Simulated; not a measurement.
Space group Pm-3m (No. 221). a = 5.207 Å, b = 5.207 Å, c = 5.207 Å, α = 90.00°, β = 90.00°, γ = 90.00°
```csv
atom,site,symmetry,x,y,z
Sr,3c,4/mm.m,0.0000,0.5000,0.5000
Sb,1a,m-3m,0.0000,0.0000,0.0000
N,1b,m-3m,0.5000,0.5000,0.5000
```

Equation of state of this Sr$_{3}$SbN structure (not necessarily the ground state), with shape and atoms relaxed at each volume where symmetry leaves them free. These are results of an electronic-structure code, DFT PBE, scalar-relativistic, plane waves, PAW, not measurements.

Plane waves to 420 eV, a k mesh through Γ of 8×8×8 on the computed 5-atom cell and Gaussian smearing (0.01 eV); no spin polarisation.

```tsv
V (Å³/atom)	E − E(largest V) (meV/atom)	P (GPa)	gap on mesh (eV)
24.841	38.64	7.69	0.01
25.688	4.48	5.29	0.09
26.535	-17.92	3.24	0.17
27.382	-30.32	1.49	0.23
28.229	-34.17	0.00	0.29
29.075	-30.72	-1.27	0.34
29.922	-21.05	-2.36	0.39
31.051	0.00	-3.57	0.45
```

**Question.** Fit a third-order Birch–Murnaghan equation to E(V).

**Answer.** V0 = 28.23 Å³/atom, B0 = 46 GPa, B0' = 4.2.

Spin-orbit coupling is left out, which matters for the bands of heavy elements.

Wall times with 5 atoms in the input, where recorded: PBE single point (7 runs), 6.8 to 10 s each; PBE cell relaxation, 32 s. They ran on one thread of Arm Neoverse V2. The times give a sense of scale, and aren't a controlled comparison. The hosts were shared with other jobs. The program was a development build.
